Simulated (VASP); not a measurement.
CsAu:

```
CELL_PARAMETERS angstrom
4.25800 0.00000 0.00000
0.00000 4.25800 0.00000
0.00000 0.00000 4.25800
ATOMIC_POSITIONS crystal
Au 0.00000 0.00000 0.00000
Cs 0.50000 0.50000 0.50000
```

Base run:

| Quantity | Value |
| --- | --- |
| Program | VASP 6.6.1 |
| Functional | r2SCAN-EpsX |
| Potentials or basis | VASP PAW PBE potentials, release 64 (Au, Cs_sv) |
| Cutoff | 520 eV |
| k mesh | 4 × 4 × 4 |
| Occupations | gaussian, width 0.02 eV |
| Spin | no spin polarisation |

Its results: band gap on the k mesh 1.80 eV, indirect (least direct gap 2.39 eV); pressure 0.4 GPa.

Q: The run is repeated on the same cell with these changes: functional from r2SCAN-EpsX to HSE03. What comes out?

A: Band gap on the k mesh 1.01 eV, indirect (least direct gap 1.64 eV); pressure 1.1 GPa.

Caveats: the PAW data sets were made with another functional, which shifts forces and pressure a little; spin-orbit coupling is left out, which moves the levels of the heavy elements.

Wall times with 2 atoms in the input: r2SCAN-EpsX band structure, 4.4 min; HSE03 band structure, 5.2 min. They ran on 4 MPI ranks of Intel Xeon 6975P-C (Granite Rapids). Launch command: `mpirun -np 4 vasp_std > vasp.out`. This isn't a like-for-like benchmark. The hosts were shared, so the times are rough.
